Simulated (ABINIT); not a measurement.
# ZrSnTe (P4/nmm) in ABINIT: equation of state

Aim: energy against volume of ZrSnTe in PBE, for its equilibrium volume and stiffness.

All numbers are computed with ABINIT 10.8.3 (patched build); they aren't measurements. Logs are shortened: lines on timing, memory, paths and dates and some standing lists are left out, and cuts for length are marked. The log counts tension as positive stress, the text compression.

### Step 1. The crystal as given

It takes space group P4/nmm (No. 129, tetragonal). The conventional cell has a = 4.097 Å, b = 4.097 Å, c = 8.786 Å, α = 90.00°, β = 90.00°, γ = 90.00°. Te (site symmetry 4mm) has 5 Zr at 3.07 to 3.13 Å as nearest neighbours. Sn (site symmetry -4m2) is surrounded by 4 Sn at 2.90 Å and 4 Zr at 3.09 Å. Zr (site symmetry 4mm) has 5 Te at 3.07 to 3.13 Å and 4 Sn at 3.09 Å as nearest neighbours.

The cell comes from a database or a generator and needn't be the stable form of this composition.

### Step 2. Equation of state, PBE

The input, run.abi:

```
# Datasets: one volume each
ndtset 7
scalecart1 3*0.9795861087
scalecart2 3*0.9864848297
scalecart3 3*0.9932883884
scalecart4 3*1.0000000000
scalecart5 3*1.0066227096
scalecart6 3*1.0131594038
scalecart7 3*1.0196128224

# Pseudopotentials
pp_dirpath "./"
pseudos "Te.GGA_PBE-JTH.xml, Sn.GGA_PBE-JTH.xml, Zr.GGA_PBE-JTH.xml"

# Structure
acell 4.09707926 4.09707926 8.78583658 Angstrom
rprim
     1.0000000000     0.0000000000     0.0000000000
     0.0000000000     1.0000000000     0.0000000000
     0.0000000000     0.0000000000     1.0000000000
ntypat 3
znucl 52 50 40
natom 6
typat 1 1 2 2 3 3
xred
     0.0000000000     0.5000000000     0.3805865400
     0.5000000000     0.0000000000     0.6194134600
     0.5000000000     0.5000000000     0.0000000000
     0.0000000000     0.0000000000     0.0000000000
     0.0000000000     0.5000000000     0.7364346300
     0.5000000000     0.0000000000     0.2635653700

# Plane-wave basis
ecut 598.650497 eV
pawecutdg 44.0
pawxcdev 0

# k points
kptopt 1
ngkpt 7 7 3
nshiftk 1
shiftk 0.0 0.0 0.0

# Exchange and correlation
ixc 11

# Bands and occupations
nband 39
occopt 3
tsmear 0.00183747

# SCF cycle
nstep 100
tolvrs 1.0e-9

# Output
iomode 3
prtwf 0
prtden 0
prteig 0
prtebands 0
enunit 1
```

Potentials or basis: JTH PAW PBE v2.0.

Started as:

```
mpirun --bind-to none -np 4 abinit run.abi > log 2>&1
```

run.abo:

```text
.Version 10.8.3 of ABINIT
 DATASET    1 : space group P4/n m m (#129); Bravais tP (primitive tetrag.)
================================================================================
 Values of the parameters that define the memory need for DATASET  1.
     intxc =       0    ionmov =       0      iscf =      17    lmnmax =      18
     lnmax =       6     mgfft =      72  mpssoang =       3    mqgrid =    4857
     natom =       6  nloc_mem =       2    nspden =       1   nspinor =       1
    nsppol =       1      nsym =      16    n1xccc =       1    ntypat =       3
    occopt =       3   xclevel =       2
       mpw =        4654          nfft =       93312          nkpt =          20
Pmy_natom=         2
 PAW method is used; the additional fine FFT grid is defined by:
   mgfftf=       100    nfftf =    230400
================================================================================
================================================================================
[... 77 lines left out ...]
================================================================================
 Values of the parameters that define the memory need for DATASET  7.
     intxc =       0    ionmov =       0      iscf =      17    lmnmax =      18
     lnmax =       6     mgfft =      72  mpssoang =       3    mqgrid =    5055
     natom =       6  nloc_mem =       2    nspden =       1   nspinor =       1
    nsppol =       1      nsym =      16    n1xccc =       1    ntypat =       3
    occopt =       3   xclevel =       2
       mpw =        5212          nfft =       93312          nkpt =          20
Pmy_natom=         2
 PAW method is used; the additional fine FFT grid is defined by:
   mgfftf=       108    nfftf =    248832
================================================================================
================================================================================

--------------------------------------------------------------------------------
------------- Echo of variables that govern the present computation ------------
--------------------------------------------------------------------------------
 -outvars: echo values of preprocessed input variables --------
            acell      7.7423577175E+00  7.7423577175E+00  1.6602824923E+01 Bohr
              amu      1.27600000E+02  1.18710000E+02  9.12240000E+01
             ecut      2.20000000E+01 Hartree
           enunit           1
              ixc          11
           jdtset        1    2    3    4    5    6    7
         kptrlatt        7    0    0      0    7    0      0    0    3
          kptrlen1     4.87916900E+01
          kptrlen2     4.91353048E+01
          kptrlen3     4.94741796E+01
          kptrlen4     4.98084748E+01
          kptrlen5     5.01383418E+01
          kptrlen6     5.04639246E+01
          kptrlen7     5.07853595E+01
            natom           6
            nband          39
           ndtset           7
            ngfft          36      36      72
          ngfftdg1         48      48     100
          ngfftdg2         48      48     100
          ngfftdg3         48      48     100
          ngfftdg4         48      48     100
          ngfftdg5         48      48     100
          ngfftdg6         48      48     108
          ngfftdg7         48      48     108
             nkpt          20
            nstep         100
             nsym          16
           ntypat           3
           occopt           3
        pawecutdg      4.40000000E+01 Hartree
         pawxcdev           0
           prtden           0
        prtebands           0
           prteig           0
            prtwf           0
            rprim1     9.7958610870E-01  0.0000000000E+00  0.0000000000E+00
                       0.0000000000E+00  9.7958610870E-01  0.0000000000E+00
                       0.0000000000E+00  0.0000000000E+00  9.7958610870E-01
            rprim2     9.8648482970E-01  0.0000000000E+00  0.0000000000E+00
                       0.0000000000E+00  9.8648482970E-01  0.0000000000E+00
                       0.0000000000E+00  0.0000000000E+00  9.8648482970E-01
            rprim3     9.9328838840E-01  0.0000000000E+00  0.0000000000E+00
                       0.0000000000E+00  9.9328838840E-01  0.0000000000E+00
                       0.0000000000E+00  0.0000000000E+00  9.9328838840E-01
            rprim4     1.0000000000E+00  0.0000000000E+00  0.0000000000E+00
                       0.0000000000E+00  1.0000000000E+00  0.0000000000E+00
                       0.0000000000E+00  0.0000000000E+00  1.0000000000E+00
            rprim5     1.0066227096E+00  0.0000000000E+00  0.0000000000E+00
                       0.0000000000E+00  1.0066227096E+00  0.0000000000E+00
                       0.0000000000E+00  0.0000000000E+00  1.0066227096E+00
            rprim6     1.0131594038E+00  0.0000000000E+00  0.0000000000E+00
                       0.0000000000E+00  1.0131594038E+00  0.0000000000E+00
                       0.0000000000E+00  0.0000000000E+00  1.0131594038E+00
            rprim7     1.0196128224E+00  0.0000000000E+00  0.0000000000E+00
                       0.0000000000E+00  1.0196128224E+00  0.0000000000E+00
                       0.0000000000E+00  0.0000000000E+00  1.0196128224E+00
          spgroup         129
           tolvrs      1.00000000E-09
           tsmear      1.83747000E-03 Hartree
            typat      1  1  2  2  3  3
           useylm           1
           xangst1     0.0000000000E+00  2.0067209647E+00  3.2755117643E+00
                       2.0067209647E+00  0.0000000000E+00  5.3309717028E+00
                       2.0067209647E+00  2.0067209647E+00  0.0000000000E+00
                       0.0000000000E+00  0.0000000000E+00  0.0000000000E+00
                       0.0000000000E+00  2.0067209647E+00  6.3381124677E+00
                       2.0067209647E+00  0.0000000000E+00  2.2683709994E+00
           xangst2     0.0000000000E+00  2.0208532680E+00  3.2985795085E+00
                       2.0208532680E+00  0.0000000000E+00  5.3685149939E+00
                       2.0208532680E+00  2.0208532680E+00  0.0000000000E+00
                       0.0000000000E+00  0.0000000000E+00  0.0000000000E+00
                       0.0000000000E+00  2.0208532680E+00  6.3827485330E+00
                       2.0208532680E+00  0.0000000000E+00  2.2843459693E+00
           xangst3     0.0000000000E+00  2.0347906277E+00  3.3213290518E+00
                       2.0347906277E+00  0.0000000000E+00  5.4055404055E+00
                       2.0347906277E+00  2.0347906277E+00  0.0000000000E+00
                       0.0000000000E+00  0.0000000000E+00  0.0000000000E+00
                       0.0000000000E+00  2.0347906277E+00  6.4267688798E+00
[... 52 lines left out ...]
                       0.0000000000E+00  0.0000000000E+00  0.0000000000E+00
                       0.0000000000E+00  3.8968165522E+00  1.2307870406E+01
                       3.8968165522E+00  0.0000000000E+00  4.4049102055E+00
            xcart6     0.0000000000E+00  3.9221212646E+00  6.4019634863E+00
                       3.9221212646E+00  0.0000000000E+00  1.0419344714E+01
                       3.9221212646E+00  3.9221212646E+00  0.0000000000E+00
                       0.0000000000E+00  0.0000000000E+00  0.0000000000E+00
                       0.0000000000E+00  3.9221212646E+00  1.2387793881E+01
                       3.9221212646E+00  0.0000000000E+00  4.4335143198E+00
            xcart7     0.0000000000E+00  3.9471036022E+00  6.4427414232E+00
                       3.9471036022E+00  0.0000000000E+00  1.0485711757E+01
                       3.9471036022E+00  3.9471036022E+00  0.0000000000E+00
                       0.0000000000E+00  0.0000000000E+00  0.0000000000E+00
                       0.0000000000E+00  3.9471036022E+00  1.2466699154E+01
                       3.9471036022E+00  0.0000000000E+00  4.4617540258E+00
             xred      0.0000000000E+00  5.0000000000E-01  3.8058654000E-01
                       5.0000000000E-01  0.0000000000E+00  6.1941346000E-01
                       5.0000000000E-01  5.0000000000E-01  0.0000000000E+00
                       0.0000000000E+00  0.0000000000E+00  0.0000000000E+00
                       0.0000000000E+00  5.0000000000E-01  7.3643463000E-01
                       5.0000000000E-01  0.0000000000E+00  2.6356537000E-01
            znucl       52.00000   50.00000   40.00000

================================================================================

 chkinp: Checking input parameters for consistency, jdtset=   1.

 chkinp: Checking input parameters for consistency, jdtset=   2.
[... 60 lines left out ...]
- pspini: atom type   3  psp file is ./Zr.GGA_PBE-JTH.xml
 Pseudopotential format is: paw10
 basis_size (lnmax)=  6 (lmn_size= 18), orbitals=   0   0   1   1   2   2
 Spheres core radius: rc_sph= 2.22030268
 Shapefunction is BESSEL type: shapef(r,l)=aa(1,l)*jl(q(1,l)*r)+aa(2,l)*jl(q(2,l)*r)
 Radius for shape functions =  2.22030268
 Compensation charge density is not taken into account in XC energy/potential

   1.93901053E+04                                ecore*ucvol(ha*bohr**3)
--------------------------------------------------------------------------------

================================================================================

--- !BeginCycle
iteration_state: {dtset: 1, }
solver: {iscf: 17, nstep: 100, nline: 4, wfoptalg: 10, }
tolerances: {tolvrs: 1.00E-09, }
...
[... 1607 lines left out ...]
-Cartesian components of stress tensor (GPa)         [Pressure= -3.9188E+00 GPa]
- sigma(1 1)=  3.85536714E+00  sigma(3 2)=  0.00000000E+00
- sigma(2 2)=  3.85536714E+00  sigma(3 1)=  0.00000000E+00
- sigma(3 3)=  4.04559459E+00  sigma(2 1)=  0.00000000E+00

== END DATASET(S) ==============================================================
================================================================================

 -outvars: echo values of variables after computation  --------
            acell      7.7423577175E+00  7.7423577175E+00  1.6602824923E+01 Bohr
           etotal1    -2.5123493163E+02
           etotal2    -2.5123866051E+02
           etotal3    -2.5124093662E+02
           etotal4    -2.5124190980E+02
           etotal5    -2.5124172134E+02
           etotal6    -2.5124048723E+02
           etotal7    -2.5123832625E+02
            fcart1    -0.0000000000E+00 -4.8755752467E-32  2.1025912092E-03
                      -0.0000000000E+00  1.5926879139E-31 -2.1025912092E-03
                       4.1604908772E-31 -4.6480484019E-31  7.2280144851E-20
                      -4.1604908772E-31  3.6729333525E-31  7.2280144845E-20
                       1.6641963509E-30  1.6999505694E-30 -2.7135172525E-03
                      -1.6641963509E-30 -1.7129521034E-30  2.7135172525E-03
            fcart2     6.6102329337E-30  6.8598380836E-30  1.7434587177E-03
                      -6.6102329337E-30 -7.1869069006E-30 -1.7434587177E-03
                       3.3051164669E-30 -3.2620810962E-30  7.2280144854E-20
                      -3.3051164669E-30  3.7612913959E-30  7.2280144842E-20
[... 94 lines left out ...]
                       0.0000000000E+00  0.0000000000E+00  0.0000000000E+00
                       0.0000000000E+00  2.0621065131E+00  6.5130445290E+00
                       2.0621065131E+00  0.0000000000E+00  2.3309780953E+00
           xangst6     0.0000000000E+00  2.0754971902E+00  3.3877731797E+00
                       2.0754971902E+00  0.0000000000E+00  5.5136797716E+00
                       2.0754971902E+00  2.0754971902E+00  0.0000000000E+00
                       0.0000000000E+00  0.0000000000E+00  0.0000000000E+00
                       0.0000000000E+00  2.0754971902E+00  6.5553382106E+00
                       2.0754971902E+00  0.0000000000E+00  2.3461147406E+00
           xangst7     0.0000000000E+00  2.0887172739E+00  3.4093519346E+00
                       2.0887172739E+00  0.0000000000E+00  5.5487996979E+00
                       2.0887172739E+00  2.0887172739E+00  0.0000000000E+00
                       0.0000000000E+00  0.0000000000E+00  0.0000000000E+00
                       0.0000000000E+00  2.0887172739E+00  6.5970930829E+00
                       2.0887172739E+00  0.0000000000E+00  2.3610585495E+00
             xred      0.0000000000E+00  5.0000000000E-01  3.8058654000E-01
                       5.0000000000E-01  0.0000000000E+00  6.1941346000E-01
                       5.0000000000E-01  5.0000000000E-01  0.0000000000E+00
                       0.0000000000E+00  0.0000000000E+00  0.0000000000E+00
                       0.0000000000E+00  5.0000000000E-01  7.3643463000E-01
                       5.0000000000E-01  0.0000000000E+00  2.6356537000E-01
 Calculation completed.
```

Wall time 5.2 min (4 MPI ranks of Arm Neoverse V2, shared host); peak memory 0.8 GiB.

What came out:

| Item | Value |
| --- | --- |
| Equilibrium volume | 24.74 Å³/atom |
| Bulk modulus at fixed shape and positions | 83 GPa |
| Pressure derivative of the bulk modulus | 4.6 |

Energy against volume, from the lowest point:
```tsv
volume (Å³/atom)	energy (meV/atom)
23.105	31.65
23.597	14.74
24.088	4.41
24.580	0.00
25.072	0.85
25.563	6.45
26.055	16.25
```

Caveat: pressures at fixed basis lie under the slope of the energies; the cell was scaled at fixed shape and fractional positions, which overstates the stiffness of a crystal with free parameters, most of all of layers and chains.
